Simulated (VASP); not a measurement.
# A VASP 6.6.1 single-point calculation on Cu₃N

INCAR

```
IBRION = -1
ISIF = 2
NSW = 0
NELM = 76
GGA = PE
LCHARG = .FALSE.
SIGMA = 0.02
LREAL = .FALSE.
EDIFF = 0.0001
ENCUT = 520
NBANDS = 27
PREC = Accurate
ISMEAR = -1
LASPH = .TRUE.
LWAVE = .FALSE.
```

KPOINTS

```
KPOINTS created by Atomic Simulation Environment
0
Gamma
6 6 6
0 0 0
```

POSCAR

```
Cu N
 1.0000000000000000
     3.5680708689000000    0.0000000000000000    0.0000000000000000
     0.0000000000000000    3.5680708689000000    0.0000000000000000
     0.0000000000000000    0.0000000000000000    3.5680708689000000
 Cu  N
   3   1
Cartesian
  1.7840354344500000  0.0000000000000000  0.0000000000000000
  0.0000000000000000  1.7840354344500000  0.0000000000000000
  0.0000000000000000  0.0000000000000000  1.7840354344500000
  0.0000000000000000  0.0000000000000000  0.0000000000000000
```

The recommended PBE PAW datasets give the neutral cell 38 valence electrons.

Command

```
mpirun -np 1 vasp_std
```

Problem. Predict the outcome of this run.

Solution. It converged. Results: gap between bands v and c on the k mesh -0.48 eV (bands overlap: a metal); least direct gap on the k mesh 0.08 eV; pressure 40.2 GPa. Band v is the last that the valence electrons fill when counted band by band, and c is the next.

OSZICAR

```
N       E                     dE             d eps       ncg     rms          rms(c)
DAV:   1     0.307566372126E+03    0.30757E+03   -0.17603E+04  1112   0.241E+03
DAV:   2     0.154372229031E+02   -0.29213E+03   -0.27789E+03  1089   0.387E+02
DAV:   3    -0.211067020268E+02   -0.36544E+02   -0.35092E+02  1279   0.166E+02
DAV:   4    -0.226290654826E+02   -0.15224E+01   -0.15104E+01  1447   0.374E+01
DAV:   5    -0.226473517139E+02   -0.18286E-01   -0.18281E-01  1407   0.397E+00    0.168E+01
DAV:   6    -0.190498225358E+02    0.35975E+01   -0.33993E+01  1428   0.136E+02    0.863E+00
DAV:   7    -0.172919662691E+02    0.17579E+01   -0.86054E+00  1366   0.703E+01    0.299E+00
DAV:   8    -0.172796944644E+02    0.12272E-01   -0.39764E-01  1227   0.505E+00    0.181E+00
DAV:   9    -0.172441653835E+02    0.35529E-01   -0.21761E-02  1593   0.250E+00    0.286E-01
DAV:  10    -0.172429920039E+02    0.11734E-02   -0.58379E-03  1437   0.108E+00    0.995E-02
DAV:  11    -0.172429620815E+02    0.29922E-04   -0.11143E-03  1452   0.355E-01    0.561E-02
DAV:  12    -0.172429058092E+02    0.56272E-04   -0.15183E-04   916   0.183E-01
   1 F= -.17242906E+02 E0= -.17241991E+02  d E =-.182936E-02
```

On sound settings PBE gives a gap of -0.48 eV on its mesh and a pressure of 40.4 GPa for the intended cell.

The VASP run behind this (4 atoms in its input) took 17 s of wall time on one MPI rank of Intel Xeon Platinum 8488C. The host was shared with other jobs.
